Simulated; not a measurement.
**YCI at several levels of theory**

One geometry, relaxed with PBE+D3(BJ), and single points on it; plane waves with PAW potentials, scalar-relativistic unless the row names spin-orbit coupling. No spin polarisation. Meshes are on the primitive cell of 6 atoms. Gaps are the least over mesh and band path; pressure is positive in compression. Smearing is Gaussian, 0.10 eV. Rows that don't name D3 lack it, which shows in their pressure.

```yaml
crystal:
  lattice:
    - [3.60324, -1.92995, -0.02414]
    - [3.60324, 1.92995, -0.02414]
    - [-0.61326, 0.00000, 10.36457]
  atoms:
    - { symbol: Y, position: [0.14413, 0.14413, 0.13324] }
    - { symbol: Y, position: [0.85587, 0.85587, 0.86676] }
    - { symbol: C, position: [0.42323, 0.42323, 0.03185] }
    - { symbol: C, position: [0.57677, 0.57677, 0.96815] }
    - { symbol: I, position: [0.17344, 0.17344, 0.66493] }
    - { symbol: I, position: [0.82656, 0.82656, 0.33507] }
```

```csv
level,cutoff (eV),k mesh,gap (eV),pressure (GPa),rough cost with bands (core-min)
PBE+D3(BJ),420,10×10×4,0,0.0,2.3
```

Task: What do r2SCAN, PBE+D3(BJ) with spin-orbit coupling, LDA give on the same cell?

Result:
| level | cutoff (eV) | k mesh | gap (eV) | pressure (GPa) | rough cost with bands (core-min) |
| --- | --- | --- | --- | --- | --- |
| r2SCAN | 500 | 10×10×4 | 0 | 1.8 | 4 |
| PBE+D3(BJ) with spin-orbit coupling | 420 | 10×10×4 | 0 | 0.0 | 6 |
| LDA | 420 | 10×10×4 | 0 | -2.8 | 2.3 |

Spin-orbit coupling is left out except in a row that names it, which matters for the bands of heavy elements.